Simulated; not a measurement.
CdBr2 (R-3m): G0W0 against its settings

A 3-atom cell of CdBr2 started from a crystallographic database, relaxed with r2SCAN+rVV10; one-shot G0W0 without spin-orbit coupling. No spin polarisation and no zero-point or thermal motion.

```
Cd Br
1.0
     1.99054    1.14924    6.28279
    -1.99054    1.14924    6.28279
     0.00000   -2.29848    6.28279
Cd Br
1 2
Direct
  0.00000 0.00000 0.00000
  0.25025 0.25025 0.25025
  0.74975 0.74975 0.74975
```

Gaps are read over the mesh points alone. G0W0 values are finite-basis, finite-mesh values.
```csv
start,potentials,frequency model,mesh,empty bands,screening cutoff (eV),Kohn-Sham gap (eV),G0W0 gap (eV),rough cost
r2SCAN,PAW,contour deformation,4×4×4,140,80,3.48,4.69,2.8 core-minutes
r2SCAN,PAW,contour deformation,4×4×4,324,140,3.48,4.79,10 core-minutes
r2SCAN,PAW,contour deformation,4×4×4,595,210,3.48,4.83,40 core-minutes
HSE06,PAW,contour deformation,4×4×4,324,140,4.07,5.05,14 core-minutes
LDA,PAW,contour deformation,4×4×4,324,140,2.53,4.25,8 core-minutes
PBE,PAW,contour deformation,4×4×4,324,140,2.85,4.42,8 core-minutes
r2SCAN,PAW,Godby-Needs pole,4×4×4,324,140,3.48,4.81,12 core-minutes
```

The quasiparticle gap on this mesh is 4.83 eV (T to Γ), against 3.48 eV from r2SCAN: +1.35 eV. Renormalisation factors Z lie between 0.78 and 0.84.

Raising bands and cutoff together moves the gap by +0.10 eV (80 to 140 eV), then +0.04 eV (140 to 210 eV); the last step is still large, so the basis limit isn't reached. Starting from HSE06 (4.07 eV against r2SCAN's 3.48 eV) gives 5.05 eV, +0.26 eV from G0W0@r2SCAN at the same screening cutoff. Starting from LDA (2.53 eV against r2SCAN's 3.48 eV) gives 4.25 eV, -0.54 eV from G0W0@r2SCAN at the same screening cutoff. Starting from PBE (2.85 eV against r2SCAN's 3.48 eV) gives 4.42 eV, -0.37 eV from G0W0@r2SCAN at the same screening cutoff. The Godby-Needs plasmon pole differs from contour deformation by +0.02 eV. r2SCAN runs take a wave cutoff of 500 eV.

With a shallow d shell on the cation, G0W0 converges slowly in bands and cutoff, so these values are in doubt.

Hardware for the timed runs behind this: 2 threads of Arm Neoverse V2. The hosts were shared, and the program was a development build.
